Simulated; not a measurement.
GaAs: Bi on a Ga site

All numbers are calculated (PBE, no spin polarisation, no spin-orbit coupling; PAW set soft_2, 420 eV, k-mesh 3×3×3), not measured.

The relaxed host crystal (Kohn–Sham gap 0.16 eV on this mesh):

```
Ga As
1.0
     0.00000    2.87299    2.87299
     2.87299    0.00000    2.87299
     2.87299    2.87299    0.00000
Ga As
1 1
Cartesian
  0.0000 0.0000 0.0000
  1.4365 1.4365 1.4365
```

Supercell of 32 atoms, rows of the matrix [[1,1,-3],[1,1,1],[1,-3,1]] times the cell vectors; Bi on a Ga site at (0.000, 0.000, 0.000) in fractions of the cell above. Atoms are relaxed at the host's cell.

Distances from the Bi atom (Å), by shell of the perfect crystal:

```csv
shell,perfect crystal,"relaxed, charge 0"
4 As,2.49,2.80
```

| charge | gap of the cell on the mesh (eV) |
| --- | --- |
| 0 | 0.00 |

Formation energy of the neutral defect: 2.14 eV, taking atoms from and to the elements' standard states (no corrections for gases), so it belongs to those chemical potentials alone.

Relaxed cell at charge 0:

```
GaAs Bi_Ga charge 0
1.0
    -5.7460   -5.7460    5.7460
     5.7460    5.7460    5.7460
    -5.7460    5.7460   -5.7460
Bi Ga As
1 15 16
Direct
  0.2500 0.5000 0.2500
  0.5036 0.5000 0.9953
  0.2500 0.7536 0.9953
  0.7500 0.5000 0.7500
  0.5047 0.7547 0.7583
  0.2500 0.0000 0.7500
  0.9953 0.5000 0.5036
  0.7583 0.7547 0.5047
  0.5047 0.0083 0.5047
  0.2500 0.2453 0.5036
  0.9953 0.7536 0.2500
  0.7500 0.0000 0.2500
  0.5036 0.2453 0.2500
  0.9964 0.9917 0.9964
  0.7417 0.2464 0.9964
  0.9964 0.2464 0.7417
  0.9682 0.2182 0.9682
  0.2500 0.2482 0.7522
  0.9982 0.5000 0.7522
  0.5018 0.2540 0.5018
  0.2500 0.5000 0.5318
  0.0040 0.7518 0.5018
  0.7522 0.2482 0.2500
  0.5318 0.5000 0.2500
  0.2500 0.7818 0.2500
  0.9982 0.0022 0.2500
  0.7522 0.5000 0.9982
  0.5018 0.7518 0.0040
  0.2500 0.0022 0.9982
  0.7478 0.7460 0.7478
  0.4960 0.9978 0.7478
  0.7478 0.9978 0.4960
```

Caveats: small supercell, so energies and levels can be off by tenths of an eV; the atoms kept the symmetry of the start, so a distorted state could lie lower.

Wall times, where recorded: PBE cell relaxation (2 atoms), 1.6 s; PBE single point (32 atoms), 12 s; PBE relaxation (32 atoms), 76 s. They ran on 8 threads of Arm Neoverse V2. Launch command: `dft run input.yaml --threads 8 --pin off --max-ram 16384MiB --backend cpu --events-out ev --progress --plain --runs-dir out`. The times give a sense of scale, and aren't a controlled comparison. The machines were shared, and the program was a development build.
